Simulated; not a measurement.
KMnF3:

```
Mn K F
1.0
     4.18930    0.00000    0.00000
     0.00000    4.18930    0.00000
     0.00000    0.00000    4.18930
Mn K F
1 1 3
Direct
  0.00000 0.00000 0.00000
  0.50000 0.50000 0.50000
  0.00000 0.00000 0.50000
  0.00000 0.50000 0.00000
  0.50000 0.00000 0.00000
```

Program: an electronic-structure code. Alike in all runs: task band structure; potentials or basis all-electron LAPW, scalar-relativistic; spin collinear, ferromagnetic start; cell as given; k mesh 6 × 6 × 6; smearing fermi-dirac 0.05 eV; basis error allowed 0.002 eV/atom.

**Question.** Order these runs on this cell by their band gap on the k mesh, lowest first.
A. level LDA; cutoff (eV) 348
B. level PBEsol; cutoff (eV) 348
C. level r2SCAN; cutoff (eV) 349

**Answer.** A (0.88 eV), B (1.06 eV), C (2.03 eV).

Caveats: a cell with one magnetic atom can't hold antiferromagnetic order, which such compounds often take.

A k mesh can miss the band edges.

Not every run made on this cell is shown here.

Wall-clock times with 5 atoms in the input: LDA band structure, 24 s; PBEsol band structure, 25 s; r2SCAN band structure, 34 s. They ran on 4 threads of Arm Neoverse V1. Each time covers all that its run computed. The hosts were shared with other jobs. The program was a development build.
